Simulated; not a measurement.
The system is TiNi.

```
Ni Ti
1.0
     2.79989    0.00000    0.00000
    -0.00131    4.17109    0.00000
    -0.45186   -0.00906    4.64906
Ni Ti
2 2
Direct
  0.02096 0.24946 0.17805
  0.97904 0.75054 0.82195
  0.56461 0.74955 0.28832
  0.43539 0.25045 0.71168
```

The cell is a database's computed one.

```yaml
Program: an electronic-structure code
Task: single point
Functional: PBEsol
Potentials_or_basis: built-in PAW
Cutoff: "420 eV (not typed: the program's choice for these potentials)"
k_mesh: 10 × 7 × 6
Occupations: fermi-dirac, width 0.05 eV
Spin: collinear spin, ferromagnetic start
Starting_moments: "[1.0, 1.0, 1.0, 1.0] μB"
```

On this cell: pressure -6.4 GPa; largest force 0.256 eV/Å; net moment 0.00 μB per cell; band gap on the k mesh none (metal or under the smearing width).

The same run follows on a disturbed copy (atoms moved at random, drawn with an rms of 0.05 Å):

```xyz
4
Lattice="2.7999 0.0000 0.0000 -0.0013 4.1711 0.0000 -0.4519 -0.0091 4.6491" Properties=species:S:1:pos:R:3 pbc="T T T"
Ni    0.0093    1.0290    0.8243
Ni    2.3887    3.0974    3.8047
Ti    1.5027    3.1264    1.3421
Ti    0.8912    0.9964    3.3445
```

What does the disturbed cell give?

The energy (extrapolated to zero smearing) moves by +0.8 meV/atom; pressure -6.0 GPa; largest force 0.297 eV/Å; net moment 0.00 μB per cell; band gap on the k mesh none (metal or under the smearing width).

Forces in eV/Å, atoms in the order of the input:
```
Ni   0.062  0.021 -0.099
Ni  -0.068 -0.036  0.287
Ti  -0.089 -0.153 -0.146
Ti   0.095  0.169 -0.042
```

Stress tensor (GPa, compression positive):
```
-4.95  0.04 -0.96
 0.04 -6.39  0.10
-0.96  0.10 -6.55
```

Caveats: the PAW data sets come from PBE, with cores solved anew for the run's functional, which leaves a small shift of forces and pressure; the starting moments weren't kept.

Of two timed runs behind this (PBEsol single point; inputs of 4 atoms), the shorter took 50 s of wall time and the longer 88 s, on one thread of Intel Xeon at 2.3 GHz. Launch command: `dft run input.yaml --threads 1 --pin off --max-ram 3584MiB --backend cpu --events-out ev --progress --plain --runs-dir out`. The hosts were shared, so the times are rough. The program was a development build.
